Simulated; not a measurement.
# AgI: LAPW beside PAW

The same cell of AgI is computed with full-potential LAPW, PAW with frozen cores and all-electron PAW on datasets made for the crystal, to set the results side by side.

Computed with an electronic-structure code (DFT LDA, scalar-relativistic, unless a step's input says otherwise).

## (1) Starting point

It takes space group Fm-3m (No. 225, cubic). Conventional cell: a = 6.169 Å, b = 6.169 Å, c = 6.169 Å, α = 90.00°, β = 90.00°, γ = 90.00°. Ag (site symmetry m-3m) is surrounded by 6 I at 3.08 Å. Around I (site symmetry m-3m) lie 6 Ag at 3.08 Å.

As a file:

```
CELL_PARAMETERS angstrom
0.00000 3.08450 3.08450
3.08450 0.00000 3.08450
3.08450 3.08450 0.00000
ATOMIC_POSITIONS crystal
Ag 0.00000 0.00000 0.00000
I 0.50000 0.50000 0.50000
```

The cell is one relaxed in the Materials Project, used as it stands.

Atoms are numbered in the order of the input: Ag1, I2.

## (2) Full-potential LAPW

Input file input.yaml:

```yaml
crystal:
  lattice:
    - [0.0, 3.0845, 3.0845]
    - [3.0845, 0.0, 3.0845]
    - [3.0845, 3.0845, 0.0]
  atoms:
    - { symbol: Ag, position: [0.0, 0.0, 0.0] }
    - { symbol: I, position: [0.5, 0.5, 0.5] }
kpoints:
  mp_grid: { grid: [9, 9, 9] }
  band_path:
    path:
      - [0.0, 0.0, 0.0]
      - [0.5, 0.0, 0.5]
      - [0.625, 0.25, 0.625]
      - [0.375, 0.375, 0.75]
      - [0.0, 0.0, 0.0]
      - [0.5, 0.5, 0.5]
      - [0.5, 0.25, 0.75]
      - [0.5, 0.0, 0.5]
    npoints: 8
scf:
  occupations: { method: fermi_dirac, width: 0.03 }
hamiltonian:
  xc: lda
  pseudopotentials: { kind: all_electron, lapw: { basis_error: 0.00025 } }
output:
  forces: true
  stress: true
  eigenvalues: true
  populations: true
  dos: { projected: true, de: 0.2, e_range: [-14, 8] }
```

Standard output:

```text
Ag: projections on atomic orbitals take those of the free atom 1s2 2s2 2p6 3s2 3p6 3d10 4s2 4p6 4d10 5s1, of charge +0.00 (hamiltonian.pseudopotentials.projection_atoms)
I: projections on atomic orbitals take those of the free atom 1s2 2s2 2p6 3s2 3p6 3d10 4s2 4p6 4d10 5s2 5p5, of charge +0.00 (hamiltonian.pseudopotentials.projection_atoms)
LAPW: plane waves up to 7.756 Å⁻¹, error target 2.5e-4 eV per atom; small_component_spin mean_spin; Ag in spheres of 1.568 Å, 19 of its electrons in bands, Dirac shells []; I in spheres of 1.516 Å, 25 of its electrons in bands, Dirac shells []
Engine: dft
Pseudopotentials: kind: all_electron
Pseudopotential: Ag, LAPW, valence charge 19, Koelling and Harmon's equation, gaussian nucleus
Pseudopotential: I, LAPW, valence charge 25, Koelling and Harmon's equation, gaussian nucleus
Functional definition: SPW92
  exchange = slater_x
  correlation = pw_c
Crystal: 2 atoms, lattice volume = 58.693 Å³
Basis set: ecut = 229.18086281226695 eV, 459 PW (Γ), exchange–correlation at level 2
Bands: 27, of which v1, the nominal top of the filled ones, is band 22 counted from 1 (21 counted from 0)
Symmetry: 48 space group operations
Space group: Fm-3m (ITA 225), of the structure as read, at distance tolerance 3.9e-5 Å
k-points: 35 of 729
Non-local potential: Ag, projectors of the file, none
Non-local potential: I, projectors of the file, none
Initial density: superposition of atomic densities (chi_scale 0.1, normalization cell, long waves kept (reshape's long-wave potential 0.00 eV rms))
Initial wavefunctions: plane waves of lowest kinetic energy (no species holds an atomic orbital)
Functional: x = slater, c = lda
iter 1 solved again at ethr=2.34e-4 eV; its pass at ethr=1.00e-1 eV (dr2=1.03e-1 eV) is discarded
SCF iter   1: F=—  HF=-338009.236043 eV  |F-HF|=—  |Δ(HF+E_count)|=         —  Δρ=9.45e-3  dr2=1.04e-1  ethr=2.34e-4  ⟨swp⟩=3.0  Hψ=6280  notcnv=0
preconditioner: auto → none  [insulator: Δε(μ)=0.666 eV  Ē_g=9.857 eV  σ=0.030 eV  W_gap=1.00  n_scr=14 (ndim 8)  ℏωp=20.6 eV  f_vac=0.079  D(μ)=0.00/eV (n_scr^D=0)  ε∞_Penn≈5.4]
iter 2 solved again at ethr=1.06e-5 eV; its pass at ethr=2.34e-4 eV (dr2=4.67e-3 eV) is discarded
SCF iter   2: F=—  HF=-338009.170096 eV  |F-HF|=—  |Δ(HF+E_count)|=   6.59e-2  Δρ=2.68e-3  dr2=4.68e-3  ethr=1.06e-5  ⟨swp⟩=2.0  Hψ=4946  notcnv=0
SCF iter   3: F=—  HF=-338009.138012 eV  |F-HF|=—  |Δ(HF+E_count)|=   3.21e-2  Δρ=2.00e-3  dr2=2.37e-3  ethr=1.06e-5  ⟨swp⟩=3.0  Hψ=3133  notcnv=0
SCF iter   4: F=—  HF=-338009.136861 eV  |F-HF|=—  |Δ(HF+E_count)|=   1.15e-3  Δρ=4.45e-4  dr2=9.24e-5  ethr=5.40e-6  ⟨swp⟩=2.0  Hψ=2730  notcnv=0
SCF iter   5: F=—  HF=-338009.136858 eV  |F-HF|=—  |Δ(HF+E_count)|=   2.50e-6  Δρ=5.40e-5  dr2=1.36e-6  ethr=2.10e-7  ⟨swp⟩=2.0  Hψ=2730  notcnv=0
SCF iter   6: F=—  HF=-338009.136858 eV  |F-HF|=—  |Δ(HF+E_count)|=   2.42e-7  Δρ=9.52e-6  dr2=6.45e-8  ethr=3.09e-9  ⟨swp⟩=2.0  Hψ=2730  notcnv=0
SCF iter   7: F=-338009.136858 eV  HF=-338009.136858 eV  |F-HF|=1.57e-9  |Δ(HF+E_count)|=   5.75e-8  Δρ=9.37e-7  dr2=3.13e-10  ethr=1.47e-10  ⟨swp⟩=2.0  Hψ=2730  notcnv=0
SCF 1 converged in 7 iterations: F = -338009.136858 eV  dr2 = 3.13e-10
NSCF: frozen V_eff on 57 k-points
SCF converged after 7 iterations
Free energy (F): -338009.136858 eV
Harris-Foulkes:  -338009.136858 eV  (|F-HF|=1.57e-9)
Internal energy: -338009.136858 eV  (E = F + TS)
E sigma→0 (E₀):  -338009.136858 eV
Entropy (-TS):   -0.000000 eV (-0.000 meV/atom)
Fermi energy:    10.348523 eV
--- Per-component energies (eV) ---
  E_band       = -1656.641244
  E_kinetic    = 355786.520909
  E_xc         = -8713.382517
  E_electrostatic = -685082.275249  (all electrons and nuclei)
  E_smearing   = -0.000000  (= −TS)
  E_closure    = 0.000000  (closes the sum)
  E_atoms      = -338003.237670  (free atoms, spherical and without spin; not in F)
  Σ components = -338009.136858   (vs F -338009.136858, Δ=0.00e0)
  Basis errors (estimates in eV, not in F): energy 7.9e-5 per atom: plane waves 7.5e-5 (4.0e-5 summed), levels above the bands 8.9e-125, relativity 1.5e-9, radial functions 4.7e-6, core shells 4.4e-8; eigenvalues (radial functions only) 4.5e-7; not estimated: angular momenta, meshes, grids; target (lapw.basis_error) 2.5e-4; muffin-tin radii Ag 1.568 Å, I 1.516 Å
--- Forces (eV/Å), atoms counted from 1 ---
  atom   1  Ag     0.00000000     0.00000000     0.00000000
  atom   2  I      0.00000000    -0.00000000    -0.00000000
  max |Σ_I F_I| component: 8.22e-31 eV/Å
--- Stress (GPa, compression-positive) ---
       -5.216683       0.000000       0.000000
        0.000000      -5.216683      -0.000000
        0.000000      -0.000000      -5.216683
  P = ⅓ Tr σ = -5.2167 GPa (-52.167 kbar)
--- Band table (eV; the first three rows and the last of 35) ---
  k-point 0: bands = ["-164.3208", "-111.5118", "-111.5118", "-111.5118", "-80.2979", "-43.8856", "-43.8856", "-43.8856", "-34.5866", "-34.5866", "-34.5853", "-34.5853", "-34.5853", "-2.8575", "6.8687", "6.8687", "6.9135", "6.9135", "6.9135", "8.7382", "8.7382", "8.7382", "10.7288", "18.2068", "18.2068", "18.2068", "19.1557"]
  k-point 1: bands = ["-164.3208", "-111.5118", "-111.5118", "-111.5118", "-80.2979", "-43.8857", "-43.8856", "-43.8856", "-34.5865", "-34.5865", "-34.5853", "-34.5853", "-34.5853", "-2.8007", "6.7293", "6.7293", "6.8329", "6.9328", "6.9328", "8.1189", "8.9235", "8.9235", "11.4828", "17.1842", "17.8734", "17.8734", "18.8474"]
  k-point 2: bands = ["-164.3208", "-111.5118", "-111.5118", "-111.5118", "-80.2979", "-43.8858", "-43.8857", "-43.8857", "-34.5865", "-34.5865", "-34.5852", "-34.5852", "-34.5852", "-2.6496", "6.3683", "6.4440", "6.4440", "6.9918", "6.9918", "7.5275", "9.3243", "9.3243", "12.6090", "16.1295", "16.8186", "16.8186", "18.8056"]
  k-point 34: bands = ["-164.3208", "-111.5118", "-111.5118", "-111.5118", "-80.2979", "-43.8860", "-43.8859", "-43.8858", "-34.5866", "-34.5863", "-34.5851", "-34.5850", "-34.5848", "-2.2309", "5.9807", "6.2506", "6.4080", "7.1716", "7.1828", "7.5456", "7.6115", "8.3046", "12.8762", "15.7405", "16.6584", "17.3916", "20.5798"]
--- Löwdin populations: 2 sites ---
  site symbol       q [e]
     0     Ag     46.5682
     1      I     53.3257
  spilling = 0.001061 (of n_electrons = 100.000000)
```

Wall time 17 s (1 thread, shared host).

Result: pressure -5.22 GPa; gap 0.52 eV, indirect from L to X.

Levels at the path's labelled points, in eV from the valence-band top:

```tsv
point	band 19	band 20	band 21	band 22	band 23	band 24	band 25
Γ	-3.10	-1.28	-1.28	-1.28	0.71	8.19	8.19
X	-2.82	-2.67	-2.34	-2.34	0.52	5.58	8.99
U	-2.86	-2.57	-2.37	-1.25	1.94	5.96	7.73
K	-2.86	-2.57	-2.37	-1.25	1.94	5.96	7.73
Γ	-3.10	-1.28	-1.28	-1.28	0.71	8.19	8.19
L	-2.90	-2.58	0.00	0.00	3.25	5.29	5.29
W	-2.76	-2.50	-2.50	-1.93	2.92	5.81	6.91
X	-2.82	-2.67	-2.34	-2.34	0.52	5.58	8.99
```

States per cell in windows of 1 eV (zero at the valence-band top; grid of 0.20 eV, so sharp peaks spill over the borders):

```tsv
from	to	total	Ag 4d	I 5p	Ag 5s
-10	-9	0.00	0.00	0.00	0.00
-9	-8	0.00	0.00	0.00	0.00
-8	-7	0.00	0.00	0.00	0.00
-7	-6	0.00	0.00	0.00	0.00
-6	-5	0.00	0.00	0.00	0.00
-5	-4	1.71	0.50	0.95	0.24
-4	-3	5.39	4.00	1.33	0.03
-3	-2	5.41	4.45	0.73	0.18
-2	-1	2.05	0.59	1.36	0.06
-1	0	1.43	0.39	1.00	0.01
0	1	0.03	0.00	0.00	0.02
1	2	0.28	0.00	0.05	0.20
2	3	0.82	0.01	0.19	0.48
3	4	0.87	0.01	0.17	0.38
4	5	0.65	0.00	0.04	0.07
```

## (3) PAW with frozen cores

input.yaml, as its differences from that of step 2:

```diff
@@ -25,3 +25,3 @@
   xc: lda
-  pseudopotentials: { kind: all_electron, lapw: { basis_error: 0.00025 } }
+  pseudopotentials: { kind: paw }
 output:
@@ -30,3 +30,5 @@
   eigenvalues: true
+  efg: { contact_densities: true }
   populations: true
+  bader: true
   dos: { projected: true, de: 0.2, e_range: [-14, 8] }
```

Standard output (excerpt; [...] marks lines left out):

```text
Ag, I: output.efg is read without spin–orbit coupling, which moves field gradients at and beside such atoms by some per cent and up to a factor of two; PAW files take it under magnetization.noncollinear and magnetization.spin_orbit
[...]
Pseudopotentials: kind: paw
Pseudopotential: Ag, paw, valence charge 19, recommended cutoff 420 eV (normal)
Pseudopotential: I, paw, valence charge 17, recommended cutoff 420 eV (normal)
[... 1 set-up line as earlier in the session ...]
[...]
Crystal: 2 atoms, lattice volume = 58.693 Å³
Basis set: ecut = 420 eV, 1139 PW (Γ)
Bands: 22, of which v1, the nominal top of the filled ones, is band 18 counted from 1 (17 counted from 0)
[... 2 set-up lines as earlier in the session ...]
k-points: 35 of 729
[...]
       -5.222892       0.000000      -0.000000
       -0.000000      -5.222892      -0.000000
       -0.000000       0.000000      -5.222892
  P = ⅓ Tr σ = -5.2229 GPa (-52.229 kbar)
--- PAW observables at the nuclei: V_zz in 10²¹ V/m², potentials from the cell's mean, atoms counted from 1 ---
  atom   1  Ag V_zz =    +0.000000   η = 0.0000   by run symmetry: forbidden
            electrostatic potential = -7475.892045 V   contact ρ = 944498.863400 e/Å³
  atom   2  I  V_zz =    -0.000000   η = 0.0000   by run symmetry: forbidden
            electrostatic potential = -8889.598599 V   contact ρ = 1597667.916693 e/Å³
--- Band table (eV; the first three rows and the last of 35) ---
[... band rows left out ...]
[...]
--- Löwdin populations: 2 sites ---
  site symbol       q [e]
     0     Ag     18.5661
     1      I     17.3229
  spilling = 0.003083 (of n_electrons = 36.000000)
--- Bader charges: 2 sites ---
  site symbol  charge [e]  shift [e]
     0     Ag      0.2879     0.0000
     1      I     -0.2879     0.0000
  estimated error of the sums over rays = 1.5e-4 e
```

Wall time 10 s (1 thread, shared host).

In short: pressure -5.22 GPa; gap 0.52 eV, indirect from L to X.

```tsv
atom	Bader charge (e)	basin volume (Å³)
Ag1	+0.29	22.66
I2	-0.29	36.03
```

## (4) All-electron PAW on datasets made for the crystal

input.yaml, as its differences from that of step 3:

```diff
@@ -25,3 +25,3 @@
   xc: lda
-  pseudopotentials: { kind: paw }
+  pseudopotentials: { kind: all_electron, datasets: crystal }
 output:
@@ -31,4 +31 @@
   efg: { contact_densities: true }
-  populations: true
-  bader: true
-  dos: { projected: true, de: 0.2, e_range: [-14, 8] }
```

Standard output (excerpt; [...] marks lines left out):

```text
[...]
Ag, I: output.efg is read without spin–orbit coupling, which moves field gradients at and beside such atoms by some per cent and up to a factor of two; PAW files take it under magnetization.noncollinear and magnetization.spin_orbit
[...]
[... 1 set-up line as earlier in the session ...]
Pseudopotential: Ag, paw, valence charge 11, recommended cutoff 240 eV (normal), Koelling and Harmon's equation, gaussian nucleus
Pseudopotential: I, paw, valence charge 17, recommended cutoff 240 eV (normal), Koelling and Harmon's equation, gaussian nucleus
[... 1 set-up line as earlier in the session ...]
[...]
Crystal: 2 atoms, lattice volume = 58.693 Å³
Basis set: ecut = 240 eV, 531 PW (Γ)
Bands: 13, of which v1, the nominal top of the filled ones, is band 9 counted from 1 (8 counted from 0)
[... 2 set-up lines as earlier in the session ...]
[...]
  atom   1  Ag    -0.00000000     0.00000000     0.00000000
  atom   2  I      0.00000000     0.00000000    -0.00000000
[...]
--- Stress (GPa, compression-positive) ---
       -5.218946       0.000000      -0.000000
       -0.000000      -5.218946      -0.000000
        0.000000      -0.000000      -5.218946
  P = ⅓ Tr σ = -5.2189 GPa (-52.189 kbar)
  It holds what live shells' own plane waves past their cutoff add
--- PAW observables at the nuclei: V_zz in 10²¹ V/m², potentials from the cell's mean, atoms counted from 1 ---
  atom   1  Ag V_zz =    -0.000000   η = 0.0000   by run symmetry: forbidden
            electrostatic potential = -7471.740062 V   contact ρ = 944479.903559 e/Å³
  atom   2  I  V_zz =    -0.000000   η = 0.0000   by run symmetry: forbidden
            electrostatic potential = -8885.305046 V   contact ρ = 1597438.190502 e/Å³
--- Band table (eV; the first three rows and the last of 35) ---
  k-point 0: bands = ["-2.8575", "6.8686", "6.8686", "6.9137", "6.9137", "6.9137", "8.7382", "8.7382", "8.7382", "10.7288", "18.2068"]
[...]
```

Wall time 8.9 s (1 thread, shared host).

This run gives: pressure -5.22 GPa; gap 0.52 eV, indirect from L to X.

```tsv
atom	contact density (e/Å³)
Ag1	944479.9
I2	1597438
```

## (5) Side by side

Highest filled and lowest empty level at the labelled points (eV from each run's valence-band top):

```tsv
point	LAPW top	LAPW bottom	PAW top	PAW bottom	crystal datasets top	crystal datasets bottom
Γ	-1.28	0.71	-1.28	0.71	-1.28	0.71
X	-2.34	0.52	-2.34	0.52	-2.34	0.52
U	-1.25	1.94	-1.25	1.94	-1.25	1.94
K	-1.25	1.94	-1.25	1.94	-1.25	1.94
Γ	-1.28	0.71	-1.28	0.71	-1.28	0.71
L	0.00	3.25	0.00	3.25	0.00	3.25
W	-1.93	2.92	-1.93	2.92	-1.93	2.92
X	-2.34	0.52	-2.34	0.52	-2.34	0.52
```

```
          method  pressure (GPa)  gap (eV)  SCF cycles, all passes
            LAPW           -5.22      0.52                       7
             PAW           -5.22      0.52                       6
crystal datasets           -5.22      0.52                       8
```

## (6) Summary of results

| quantity | value |
| --- | --- |
| pressure | LAPW -5.22, PAW -5.22, crystal datasets -5.22 GPa |
| gap (LAPW) | 0.52 eV, indirect from L to X |
| Bader charges (PAW) | Ag1 +0.29, I2 -0.29 e |

What this shows: At this geometry the cell is under tension of 5.2 GPa, so it would shrink if let go. A gap opens: 0.52 eV, indirect from L to X. Spin-orbit coupling is left out, though the cell holds I; it can shift such gaps by tenths of an eV. I 5p states make 71 % of the projected weight in the top eV of the valence band. The projection holds only the free atom's occupied shells (Ag 5s, Ag 4d, I 5p in this range). PAW lies less than 0.01 GPa from LAPW in pressure and less than 0.01 eV in the gap. The price, with the outputs that each input asks for: 17 s for LAPW against 10 s for PAW, about 1.6 to one.
